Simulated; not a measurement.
## Na3Cl: what symmetry allows forces and stress to be

```
Na Cl
1.0
     3.50141    0.06042    0.13946
     0.06042    3.50141   -0.13946
     0.37948   -0.37948    9.05123
Na Cl
3 1
Direct
  0.00703 0.99297 0.49383
  0.48302 0.51698 0.82832
  0.50307 0.49693 0.17505
  0.00687 0.99313 0.00280
```

Computed with DFT PBE, scalar-relativistic, plane waves, PAW.

Settings: cutoff 420 eV, Γ-centred mesh 10×10×4 on the computed 4-atom cell, Gaussian smearing of 0.10 eV; no spin polarisation.

This distorted cell has space group Cm, with 2 operations.

Without a calculation: in which directions can each atom feel a force?

A force must be left unchanged by every operation that keeps its atom in place, so it lies in the space that those operations leave fixed. Atoms that the group maps onto each other feel forces of one size.
```json
{"atom": "Na1", "site symmetry": "m", "operations at the site": "2", "equivalent to atom": "1", "allowed force (Cartesian)": "in the plane normal to (0.71, 0.71, 0.00)"}
{"atom": "Na2", "site symmetry": "m", "operations at the site": "2", "equivalent to atom": "2", "allowed force (Cartesian)": "in the plane normal to (0.71, 0.71, 0.00)"}
{"atom": "Na3", "site symmetry": "m", "operations at the site": "2", "equivalent to atom": "3", "allowed force (Cartesian)": "in the plane normal to (0.71, 0.71, 0.00)"}
{"atom": "Cl4", "site symmetry": "m", "operations at the site": "2", "equivalent to atom": "4", "allowed force (Cartesian)": "in the plane normal to (0.71, 0.71, 0.00)"}
```

That leaves 8 independent force components of 12, tied by 2 conditions that the forces sum to zero, so 6 remain. A relaxation in this cell that keeps the symmetry moves the atoms in these directions alone.

And the stress tensor?

It must be invariant under the point group, which leaves 4 independent components: xx = yy. Further linear relations between components hold in this frame.

Do the computed values obey this?

Yes. Forces (eV/Å):
```
Na1 -0.020  0.020  0.076
Na2  0.133 -0.133 -0.381
Na3 -0.034  0.034  0.260
Cl4 -0.079  0.079  0.045
```

Stress (GPa, compression positive, xx yy zz yz xz xy): 1.29 1.29 2.62 0.71 -0.71 -0.48. The program imposes the same operations on density, forces and stress, so this confirms the analysis and is no independent test of the calculation.

Spin polarisation was left out, and a magnetic state may lie lower.

Run time: the PBE single point behind this (4 atoms in its input) took 11 s of wall time on one thread (processor not recorded). The command was `dft run input.yaml --threads 1 --pin off --max-ram 1331MiB --backend cpu --events-out ev --progress --plain --runs-dir out`. The program was a development build.
